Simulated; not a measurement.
The system is RbCl.

```xyz
2
Lattice="3.9360 0.0000 0.0000 0.0000 3.9360 0.0000 0.0000 0.0000 3.9360" Properties=species:S:1:pos:R:3 pbc="T T T"
Rb    0.0000    0.0000    0.0000
Cl    1.9680    1.9680    1.9680
```

Measurements of this composition are mostly on another form, of space group No. 225.

Program: an electronic-structure code. Alike in all runs: task band structure; potentials or basis built-in PAW; no spin polarisation; cell as given; k mesh 7 × 7 × 7; smearing fermi-dirac 0.05 eV.

Order these runs on this cell by their band gap on the k mesh, lowest first.
A. level RPBE; cutoff (eV) 420
B. level BLYP; cutoff (eV) 420
C. level PBEsol; cutoff (eV) 420
D. level r2SCAN; cutoff (eV) 500
E. level LDA; cutoff (eV) 420

E (4.55 eV), C (4.79 eV), B (5.02 eV), A (5.32 eV), D (5.77 eV).

Runs at the PBE level aren't shown here.

Cost: 5 timed runs behind this (inputs of 2 atoms) took 1.3 to 2.8 s of wall time each (median 1.4 s), on 2 threads of Arm Neoverse V2. The hosts were shared, so the times are rough. The program was a development build.
